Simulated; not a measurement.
Crystal: Cs.

```xyz
1
Lattice="-3.1285 3.1285 3.1285 3.1285 -3.1285 3.1285 3.1285 3.1285 -3.1285" Properties=species:S:1:pos:R:3 pbc="T T T"
Cs    0.0000    0.0000    0.0000
```

| Property | Result |
| --- | --- |
| Program | unnamed code |
| Task | relaxation of cell and atoms |
| Functional | LDA |
| Potentials or basis | all-electron LAPW, scalar-relativistic |
| Basis error allowed | 0.001 eV/atom |
| k mesh | 6 × 6 × 6 |
| Occupations | fermi-dirac, width 0.05 eV |
| Spin | no spin polarisation |

At the start: volume 122.48 Å³/atom.

Problem. Where does the relaxation end?

Solution. Over 6 steps the energy falls by 38.4 meV/atom and the volume is 96.45 Å³/atom (-21.3 %); space group Im-3m (No. 229, to 0.05 Å).

The path:
```tsv
step	energy change (eV)	largest force (eV/Å)	volume (Å³)
1	0.0000	0.0000	122.48
2	-0.0041	0.0000	120.77
3	-0.0342	0.0000	103.88
4	-0.0379	0.0000	93.73
5	-0.0384	0.0000	96.45
6	-0.0384	0.0000	96.45
```

Final structure:
```cif
data_structure
_symmetry_space_group_name_H-M 'P 1'
_symmetry_Int_Tables_number 1
_cell_length_a 5.0038
_cell_length_b 5.0038
_cell_length_c 5.0038
_cell_angle_alpha 109.471
_cell_angle_beta 109.471
_cell_angle_gamma 109.471
_cell_volume 96.45
loop_
_atom_site_label
_atom_site_type_symbol
_atom_site_fract_x
_atom_site_fract_y
_atom_site_fract_z
_atom_site_occupancy
Cs1 Cs 0.00000 0.00000 0.00000 1
```

Caveat: the volume moved by over 15 %.

The LDA cell relaxation behind this took 3.9 s of wall time on one thread of Arm Neoverse V1, with a peak memory of 0.2 GiB. The command was `dft run input.yaml --threads 1 --pin off --max-ram 3072MiB --backend cpu --events-out ev --progress --plain --runs-dir out`. The host was shared with other jobs. The program was a development build.
